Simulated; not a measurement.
MnSn2: single point with PBE

MnSn2:

```
CELL_PARAMETERS angstrom
-3.32950 3.32950 2.72350
3.32950 -3.32950 2.72350
3.32950 3.32950 -2.72350
ATOMIC_POSITIONS crystal
Sn 0.83770 0.66230 0.50000
Sn 0.33770 0.83770 0.17540
Sn 0.16230 0.33770 0.50000
Sn 0.66230 0.16230 0.82460
Mn 0.75000 0.75000 0.00000
Mn 0.25000 0.25000 0.00000
```

```json
{
 "Program": "unnamed code",
 "Task": "single point",
 "Functional": "PBE",
 "Potentials or basis": "built-in PAW",
 "Cutoff": "420 eV (not typed: the program's choice for these potentials)",
 "k mesh": "6 × 6 × 6",
 "Occupations": "fermi-dirac, width 0.05 eV",
 "Spin": "collinear spin, ferromagnetic start",
 "Starting moments": "[0.0, 0.0, 0.0, 0.0, 4.0, 4.0] μB"
}
```

| Item | Value |
| --- | --- |
| Pressure | -1.0 GPa |
| Largest force | 0.170 eV/Å |
| Band gap on the k mesh | none (metal or under the smearing width) |
| Net moment | 4.49 μB per cell |
| Absolute moment | 5.85 μB per cell |
| Site moments | Sn -0.08; Mn +2.50 μB |

Forces on the atoms (eV/Å):
```
Sn   0.120 -0.120  0.000
Sn  -0.120 -0.120  0.000
Sn  -0.120  0.120  0.000
Sn   0.120  0.120  0.000
Mn   0.000  0.000  0.000
Mn   0.000  0.000  0.000
```

Levels at points of the mesh, in eV from the Fermi level:
Spin up:
```
              k point  band 41  band 42  band 43  band 44  band 45  band 46  band 47  band 48  band 49  band 50
   (0.00, 0.00, 0.00)    -1.67    -1.62    -1.56    -1.15    -1.00    -1.00     0.00     0.01     0.01     0.33
  (0.00, 0.00, -0.50)    -1.91    -1.47    -1.47    -1.08    -1.00     0.26     0.79     0.85     2.51     3.51
  (0.00, -0.50, 0.00)    -1.52    -1.52    -1.17    -1.17    -0.03    -0.03     1.67     1.67     2.89     2.89
(-0.50, -0.50, -0.50)    -1.48    -1.07    -1.07     0.15     0.32     1.46     2.40     2.46     2.46     2.66
```
Spin down:
```csv
k point,band 39,band 40,band 41,band 42,band 43,band 44
"(0.00, 0.00, 0.00)",-1.84,-1.63,-0.84,-0.65,0.23,0.53
"(0.00, 0.00, -0.50)",-1.55,-0.70,-0.04,0.10,0.46,1.54
"(0.00, -0.50, 0.00)",-0.47,-0.47,0.42,0.42,0.98,0.98
"(-0.50, -0.50, -0.50)",-0.33,-0.11,0.67,0.86,1.51,1.51
```

It took 18 s on 2 threads of Arm Neoverse V2, on a shared host, peak memory 0.62 GiB.
